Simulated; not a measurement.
A run of the program:

input.yaml

```yaml
crystal:
  lattice:
    - [0.0, 2.425, 2.425]
    - [2.425, 0.0, 2.425]
    - [2.425, 2.425, 0.0]
  atoms:
    - { symbol: S, position: [0.757125, 0.741251, 0.748614] }
    - { symbol: Be, position: [0.00852, -0.006449, 0.00067] }
hamiltonian:
  xc: pbesol
  pseudopotentials: { kind: paw, core: large }
  dispersion: d3bj
magnetization:
  noncollinear: true
  spin_orbit: false
kpoints:
  mp_grid: { grid: [7, 7, 7] }
scf:
  occupations: { method: gaussian, width: 0.1 }
output:
  forces: true
  stress: true
relax:
  f_tol: 0.01
  max_steps: 40
```

Potentials or basis: built-in PAW.

Launch:

```console
$ dft run input.yaml --threads 1 --pin off --max-ram 2560MiB --backend cpu --events-out ev --progress --plain --runs-dir out
```

Hardware: 1 thread of Arm Neoverse V2, on a shared host.

Q: How long does it take, and how much memory?

A: Wall time 22 s on 1 thread of Arm Neoverse V2, on a shared host, peak memory 0.43 GiB. Counts: scf iterations 15, plane waves 537, k points 172, bands 16, ion steps 4.
